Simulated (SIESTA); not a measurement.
Crystal: ZrPbO3.

```
Pb Zr O
1.0
     4.20893    0.00000    0.00000
     0.00000    4.20893    0.00000
     0.00000    0.00000    4.20893
Pb Zr O
1 1 3
Direct
  0.50000 0.50000 0.50000
  0.00000 0.00000 0.00000
  0.00000 0.50000 0.00000
  0.00000 0.00000 0.50000
  0.50000 0.00000 0.00000
```

The cell is a database's computed one.

```yaml
Program: SIESTA 5.4.2
Task: single point
Functional: PBEsol
Potentials_or_basis: PseudoDojo 0.4 standard (PBEsol files)
Basis: DZP (energy shift 0.003 Ry; two zetas on semicore shells)
Grid_cutoff: 800 Ry
Energy_shift: 0.003 Ry
k_mesh: 6 × 6 × 6
Occupations: fermi-dirac, width 0.05 eV
Spin: no spin polarisation
```

On this cell: pressure -5.0 GPa; largest force zero by symmetry; band gap on the k mesh 2.17 eV, indirect (least direct gap 2.30 eV).

The same run follows on a disturbed copy (atoms moved at random, drawn with an rms of 0.05 Å):

```xyz
5
Lattice="4.2089 0.0000 0.0000 0.0000 4.2089 0.0000 0.0000 0.0000 4.2089" Properties=species:S:1:pos:R:3 pbc="T T T"
Pb    2.1019    2.1062    2.1080
Zr   -0.0149    0.0194    0.0196
O    -0.0338    2.0994    0.0103
O     0.0456    0.0387    2.0588
O     2.1049    0.0135    0.0383
```

**Question.** What changes?

**Answer.** The energy moves by +7.3 meV/atom; pressure -4.6 GPa; largest force 0.943 eV/Å; band gap on the k mesh 2.16 eV, indirect (least direct gap 2.30 eV).

Forces in eV/Å, atoms in the order of the input:
```
Pb  -0.056 -0.060 -0.080
Zr   0.107 -0.209 -0.489
O    0.019  0.374 -0.181
O   -0.001 -0.053  0.942
O   -0.072 -0.048 -0.189
```

Stress tensor (GPa, compression positive):
```
-4.73 -0.02  0.01
-0.02 -4.77 -0.03
 0.01 -0.03 -4.35
```

Caveats: spin-orbit coupling is left out, which as a rule narrows the gap of such compounds by several tenths of an eV; the basis of atomic orbitals isn't converged, which shifts pressures, moduli and gaps.

A k mesh can miss the band edges.

Timing: two timed runs behind this (PBEsol single point; inputs of 5 atoms) took 3.5 min of wall time each, on one thread of AMD EPYC 7R43 (Zen 3). Launch command: `siesta < ZrPbO3.fdf > ZrPbO3.out 2>&1`. The hosts were shared with other jobs.
